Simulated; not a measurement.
Runs of the program on PbS (Galena). Symmetry: Fm-3m, No. 225, cubic system. Conventional cell: a = 5.931 Å, b = 5.931 Å, c = 5.931 Å, α = 90.00°, β = 90.00°, γ = 90.00°. Around Pb (site symmetry m-3m) lie 6 S at 2.97 Å. S (site symmetry m-3m) has 6 Pb at 2.97 Å as nearest neighbours.

```csv
task,level,spin,cell,k mesh,cutoff (eV),smearing,gap on the mesh (eV),pressure (GPa)
phonons,PBEsol,off,as given,6 × 6 × 6,190,fermi-dirac 0.05 eV,0.25,-
relaxation of cell and atoms,PBEsol+D4,"collinear, ferromagnetic start",relaxed,8 × 8 × 8,-,gaussian 0.01 eV,0.11,0.0
atomic charges,r2SCAN,off,as given,8 × 8 × 8,178,gaussian 0.01 eV,0.61,1.3
band structure,revPBE,off,as given,8 × 8 × 8,177,fermi-dirac 0.05 eV,(b),(a)
```

Alike in all rows: potentials or basis all-electron LAPW, scalar-relativistic; basis error allowed 0.001 eV/atom.

Task: Estimate the missing entries.

Result: (a) 3.7; (b) 0.43.

Caveats: spin-orbit coupling is left out, which as a rule narrows the gap of such compounds by several tenths of an eV; the starting moments weren't kept (some runs).

A k mesh can miss the band edges, and the runs leave out spin-orbit coupling on Pb.

Runs at the PBE level aren't shown here.

Time and hardware: 4 timed runs behind this took 10 to 56 s of wall time each, on one thread of Arm Neoverse V1. Among them: revPBE band structure (2 atoms), 10 s; PBEsol phonon run, 24 s; PBEsol+D4 cell relaxation (2 atoms), 56 s. The times give a sense of scale, and aren't a controlled comparison. The hosts were shared, so the times are rough. The program was a development build.
